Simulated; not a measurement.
# YN (Fm-3m): further runs

The runs below take YN through projected density of states, with PBE, RPBE, revPBE, BLYP.

Program: an electronic-structure code. These are calculated values, not measurements. Logs are shortened: lines on timing, memory, paths and dates and some standing lists are left out, and cuts for length are marked.

### Step 1. The crystal as given

The structure is cubic, space group Fm-3m (No. 225). The conventional cell has a = 4.877 Å, b = 4.877 Å, c = 4.877 Å, α = 90.00°, β = 90.00°, γ = 90.00°. Around Y (site symmetry m-3m) lie 6 N at 2.44 Å. Around N (site symmetry m-3m) lie 6 Y at 2.44 Å.

### Step 2. Projected density of states, PBE

input.yaml

```yaml
crystal:
  lattice:
    - [0.0, 2.4385, 2.4385]
    - [2.4385, 0.0, 2.4385]
    - [2.4385, 2.4385, 0.0]
  atoms:
    - { symbol: "Y", position: [0.0, 0.0, 0.0] }
    - { symbol: "N", position: [0.5, 0.5, 0.5] }
hamiltonian:
  xc: pbe
  pseudopotentials: { kind: paw }
kpoints:
  mp_grid: { grid: [5, 5, 5] }
scf:
  occupations: { method: fermi_dirac, width: 0.05 }
  n_extra_bands: 6
output:
  forces: true
  stress: true
  eigenvalues: true
  dos: { projected: true, de: 0.05, nscf_kmesh: { grid: [8, 8, 8] } }
```

Potentials or basis: built-in PAW.

Started as:

```
> dft run input.yaml --threads 2 --pin off --max-ram 5632MiB --backend cpu --events-out ev --progress --plain --runs-dir out
```

The program printed:

```text
Warning: RAYON_NUM_THREADS=2 ignored (pool sized by the plan → 2); use --threads N
scf.n_extra_bands = 6 over 8 filled bands (N_el = 16.0): the run solves 14 bands
Engine: dft, aarch64-unknown-linux-gnu
Pseudopotentials: kind: paw
Pseudopotential: Y, paw, valence charge 11, recommended cutoff 420 eV (normal), Y.paw
Pseudopotential: N, paw, valence charge 5, recommended cutoff 420 eV (normal), N.paw
Functional definition: PBE
  parameter kappa = 0.804
  parameter beta = 0.06672455060314922
  exchange = pbe_x(kappa = kappa, mu = beta*pi^2/3)
  correlation = pbe_c(beta = beta)
Crystal: 2 atoms, lattice volume = 29.000 Å³
Basis set: ecut = 420 eV, 537 PW (Γ), exchange–correlation on 48×48×48 points (8 copies of the dense FFT grid, shifted against one another)
Bands: 14, of which v1, the nominal top of the filled ones, is band 8 counted from 1 (7 counted from 0)
Symmetry: 48 space group operations
Space group: Fm-3m (ITA 225), of the structure as read, at distance tolerance 3.1e-5 Å
k-points: 10 of 125
Non-local potential: Y, projectors of the file, l = 0: 3, l = 1: 2, l = 2: 2, l = 3: 1
Non-local potential: N, projectors of the file, l = 0: 2, l = 1: 2, l = 2: 1
PAW form: soft (Blöchl's): semilocal exchange-correlation on the pseudo side does not see the compensation charge
PAW one-centre angular grid: Y, 590 points (default); XC on 64 Gauss nodes
PAW one-centre angular grid: N, 110 points (default); XC on 64 Gauss nodes
Initial density: superposition of atomic densities (neutral atoms: chi_scale 0, normalization atom), corrected by the library's trained network
Initial wavefunctions: pseudopotential atomic-orbital guess
Functional: x = pbe(κ = 0.804, μ = 0.2195149727645171), c = pbe(β = 0.06672455060314922)
SCF iter   1: F=—  HF=-4236.054492 eV  |F-HF|=—  |Δ(HF+E_count)|=         —  Δρ=2.03e-3  dr2=1.73e-3  ethr=1.77e-3  ⟨swp⟩=5.5  Hψ=703  notcnv=0  defer=1
preconditioner: auto → none  [insulator: Δε(μ)=0.375 eV  Ē_g=18.301 eV  σ=0.050 eV  W_gap=0.95  n_scr=8 (ndim 8)  ℏωp=25.8 eV  f_vac=0.000  D(μ)=0.06/eV (n_scr^D=0)  ε∞_Penn≈3.0]
SCF iter   2: F=—  HF=-4236.054361 eV  |F-HF|=—  |Δ(HF+E_count)|=   1.31e-4  Δρ=7.55e-4  dr2=2.51e-4  ethr=1.08e-5  ⟨swp⟩=2.1  Hψ=256  notcnv=0  defer=4
SCF iter   3: F=—  HF=-4236.054335 eV  |F-HF|=—  |Δ(HF+E_count)|=   2.65e-5  Δρ=1.02e-4  dr2=4.23e-6  ethr=1.57e-6  ⟨swp⟩=2.0  Hψ=147  notcnv=0  defer=4
SCF iter   4: F=—  HF=-4236.054333 eV  |F-HF|=—  |Δ(HF+E_count)|=   1.55e-6  Δρ=2.46e-5  dr2=8.62e-8  ethr=2.64e-8  ⟨swp⟩=2.1  Hψ=194  notcnv=0  defer=4
iter 5 did not close the SCF: its close was put off for the readings that it lacked (scf_convergence_deferred on its scf_iter line)
SCF iter   5: F=-4236.054333 eV  HF=-4236.054333 eV  |F-HF|=2.06e-9  |Δ(HF+E_count)|=   3.94e-8  Δρ=6.59e-6  dr2=8.93e-9  ethr=5.39e-10  ⟨swp⟩=2.9  Hψ=209  notcnv=0  defer=4
SCF iter   6: F=-4236.054333 eV  HF=-4236.054333 eV  |F-HF|=2.18e-11  |Δ(HF+E_count)|=   4.56e-9  Δρ=3.99e-7  dr2=1.36e-11  ethr=5.58e-11  ⟨swp⟩=4.2  Hψ=533  notcnv=0
SCF 1 converged in 6 iterations: F = -4236.054333 eV  dr2 = 1.36e-11
NSCF: frozen V_eff on 29 k-points
SCF converged after 6 iterations
Free energy (F): -4236.054333 eV
Harris-Foulkes:  -4236.054333 eV  (|F-HF|=2.18e-11)
Internal energy: -4236.053399 eV  (E = F + TS)
E sigma→0 (E₀):  -4236.053866 eV
Entropy (-TS):   -0.000934 eV (-0.467 meV/atom)
Fermi energy:    12.255975 eV
--- Per-component energies (eV) ---
  E_band       = -48.001092
  E_kinetic    = 437.976501
  E_local      = -600.921190  (includes V_loc(G=0)·N_el)
  E_nonlocal   = 94.769443
  E_hartree    = 185.351645
  E_xc         = -235.876465
  E_vxc        = -278.711325  (∫ρ·V_xc dr)
  E_paw        = -2952.183129  (= ΣΔE_a)
  E_vpaw       = -71.817912  (= ΣTr[D̂ρ^β])
  E_aug_tail   = 0.000095  (compensation charges beyond the density's cutoff)
  E_ewald      = -1165.170300
  E_smearing   = -0.000934  (= −TS)
  E_closure    = 0.000000  (closes the sum)
  Σ components = -4236.054333   (vs F -4236.054333, Δ=0.00e0)
--- Forces (eV/Å), atoms counted from 1 ---
  atom   1  Y     -0.00000000     0.00000000     0.00000000
  atom   2  N      0.00000000    -0.00000000    -0.00000000
  max |Σ_I F_I| component: 1.59e-29 eV/Å
--- Stress (GPa, compression-positive) ---
        3.261998       0.000000      -0.000000
        0.000000       3.261998      -0.000000
       -0.000000       0.000000       3.261998
  P = ⅓ Tr σ = 3.2620 GPa (32.620 kbar)
--- Band table (eV; the first three rows and the last of 10) ---
  k-point 0: bands = ["-28.7002", "-8.3474", "-8.3474", "-8.3474", "-0.8085", "12.1014", "12.1014", "12.1014", "15.2263", "15.2263", "15.2263", "16.3230", "17.2275", "17.2275"]
  k-point 1: bands = ["-28.6578", "-8.7873", "-8.3771", "-8.3771", "-0.1857", "10.2635", "11.0578", "11.0578", "15.5356", "16.1318", "16.1318", "18.1131", "18.9610", "18.9610"]
  k-point 2: bands = ["-28.5882", "-9.4054", "-8.4245", "-8.4245", "0.7955", "8.2980", "9.9739", "9.9739", "17.0214", "18.0359", "18.0359", "19.3584", "21.7085", "21.7085"]
  k-point 9: bands = ["-28.5466", "-9.1221", "-8.8340", "-8.6384", "0.1912", "9.6368", "10.4110", "10.6401", "15.2432", "17.3659", "19.4093", "19.5672", "21.2640", "23.8527"]
```

Run time: 0.47 s. Hardware: 2 threads of Arm Neoverse V2, shared host; peak memory 0.26 GiB.

Results:

```
Free energy            : -4236.0543 eV
Pressure               : 3.3 GPa
Band gap on the k mesh : 0.34 eV, indirect (least direct gap 0.78 eV)
```

Levels at points of the mesh, in eV from the valence-band top:
```
           k point  band 4  band 5  band 6  band 7  band 8  band 9  band 10  band 11  band 12  band 13
(0.00, 0.00, 0.00)  -20.45  -12.91    0.00    0.00    0.00    3.12     3.12     3.12     4.22     5.13
```

States per cell in windows of 1 eV (zero at the valence-band top; states under -8 eV left out):
| from (eV) | total | Y 4d | N 2p | Y 5s | N 2s | Y 4p | Y 4s |
| --- | --- | --- | --- | --- | --- | --- | --- |
| -8.0 | 0.00 | 0.00 | 0.00 | 0.00 | 0.00 | 0.00 | 0.00 |
| -7.0 | 0.00 | 0.00 | 0.00 | 0.00 | 0.00 | 0.00 | 0.00 |
| -6.0 | 0.00 | 0.00 | 0.00 | 0.00 | 0.00 | 0.00 | 0.00 |
| -5.0 | 0.00 | 0.00 | 0.00 | 0.00 | 0.00 | 0.00 | 0.00 |
| -4.0 | 0.71 | 0.22 | 0.40 | 0.06 | 0.01 | 0.01 | 0.01 |
| -3.0 | 1.45 | 0.36 | 0.94 | 0.09 | 0.01 | 0.03 | 0.01 |
| -2.0 | 3.23 | 0.81 | 2.28 | 0.01 | 0.02 | 0.08 | 0.00 |
| -1.0 | 0.60 | 0.09 | 0.49 | 0.00 | 0.00 | 0.01 | 0.00 |
| 0.0 | 0.05 | 0.04 | 0.01 | 0.00 | 0.00 | 0.00 | 0.00 |
| 1.0 | 0.26 | 0.21 | 0.05 | 0.00 | 0.00 | 0.00 | 0.00 |
| 2.0 | 0.53 | 0.42 | 0.09 | 0.00 | 0.00 | 0.00 | 0.00 |
| 3.0 | 0.84 | 0.65 | 0.15 | 0.02 | 0.01 | 0.00 | 0.00 |
| 4.0 | 0.87 | 0.67 | 0.12 | 0.03 | 0.02 | 0.00 | 0.00 |
| 5.0 | 1.71 | 1.28 | 0.24 | 0.08 | 0.07 | 0.00 | 0.00 |
| 6.0 | 2.09 | 1.60 | 0.21 | 0.12 | 0.10 | 0.01 | 0.00 |
| 7.0 | 2.40 | 1.69 | 0.20 | 0.13 | 0.21 | 0.01 | 0.00 |

Caveat: the k mesh is coarse (spacing up to 0.45 Å⁻¹), so the values aren't converged; odd divisions of the mesh miss points on the zone boundary, where band edges often lie, so the gap on the mesh can be too wide; the density of states is complete only up to the lowest level of the last band computed.

### Step 3. Projected density of states, RPBE

input.yaml: that of step 2 with these lines changed.

```diff
@@ -9,3 +9,3 @@
 hamiltonian:
-  xc: pbe
+  xc: rpbe
   pseudopotentials: { kind: paw }
```

Potentials or basis: built-in PAW.

Started as:

```
> dft run input.yaml --threads 2 --pin off --max-ram 5632MiB --backend cpu --events-out ev --progress --plain --runs-dir out
```

It took 0.52 s on 2 threads of Arm Neoverse V2, shared host; peak memory 0.26 GiB.

It converged, with:

```yaml
Free_energy: -4244.2457 eV
Pressure: 6.5 GPa
Band_gap_on_the_k_mesh: 0.39 eV, indirect (least direct gap 0.83 eV)
```

Levels at points of the mesh, in eV from the valence-band top:
```tsv
k point	band 5	band 6	band 7	band 8	band 9	band 10	band 11	band 12
(0.00, 0.00, 0.00)	-12.98	0.00	0.00	0.00	3.16	3.16	3.16	4.27
```

States per cell in windows of 0.5 eV (zero at the valence-band top; states under -8 eV left out):
```tsv
from (eV)	total	Y 4d	N 2p	Y 5s	N 2s	Y 4p	Y 4s
-8.0	0.00	0.00	0.00	0.00	0.00	0.00	0.00
-7.5	0.00	0.00	0.00	0.00	0.00	0.00	0.00
-7.0	0.00	0.00	0.00	0.00	0.00	0.00	0.00
-6.5	0.00	0.00	0.00	0.00	0.00	0.00	0.00
-6.0	0.00	0.00	0.00	0.00	0.00	0.00	0.00
-5.5	0.00	0.00	0.00	0.00	0.00	0.00	0.00
-5.0	0.00	0.00	0.00	0.00	0.00	0.00	0.00
-4.5	0.00	0.00	0.00	0.00	0.00	0.00	0.00
-4.0	0.12	0.04	0.06	0.01	0.00	0.00	0.00
-3.5	0.47	0.14	0.27	0.04	0.00	0.01	0.01
-3.0	0.70	0.17	0.43	0.07	0.01	0.01	0.01
-2.5	0.68	0.17	0.45	0.04	0.01	0.01	0.00
-2.0	1.93	0.50	1.34	0.01	0.01	0.04	0.00
-1.5	1.39	0.34	0.99	0.00	0.01	0.03	0.00
-1.0	0.62	0.11	0.49	0.00	0.00	0.01	0.00
-0.5	0.09	0.01	0.08	0.00	0.00	0.00	0.00
0.0	0.00	0.00	0.00	0.00	0.00	0.00	0.00
0.5	0.03	0.03	0.00	0.00	0.00	0.00	0.00
1.0	0.09	0.08	0.02	0.00	0.00	0.00	0.00
1.5	0.15	0.12	0.03	0.00	0.00	0.00	0.00
2.0	0.20	0.16	0.04	0.00	0.00	0.00	0.00
2.5	0.29	0.23	0.05	0.00	0.00	0.00	0.00
3.0	0.40	0.31	0.07	0.01	0.00	0.00	0.00
3.5	0.43	0.34	0.07	0.01	0.00	0.00	0.00
4.0	0.43	0.34	0.07	0.01	0.00	0.00	0.00
4.5	0.42	0.33	0.05	0.02	0.01	0.00	0.00
5.0	0.65	0.48	0.09	0.03	0.03	0.00	0.00
5.5	0.95	0.72	0.13	0.04	0.04	0.00	0.00
6.0	1.12	0.85	0.13	0.05	0.05	0.00	0.00
6.5	1.04	0.81	0.09	0.06	0.05	0.00	0.00
7.0	1.20	0.88	0.10	0.07	0.09	0.00	0.00
7.5	1.27	0.87	0.11	0.06	0.12	0.01	0.00
```

Caveat: the k mesh is coarse (spacing up to 0.45 Å⁻¹), so the values aren't converged; odd divisions of the mesh miss points on the zone boundary, where band edges often lie, so the gap on the mesh can be too wide; the PAW data sets come from PBE, with cores solved anew for the run's functional, which leaves a small shift of forces and pressure; the density of states is complete only up to the lowest level of the last band computed. Expect the measured gap to be larger: semilocal functionals such as RPBE lack the derivative discontinuity.

(Continued in part 2 of 2.)
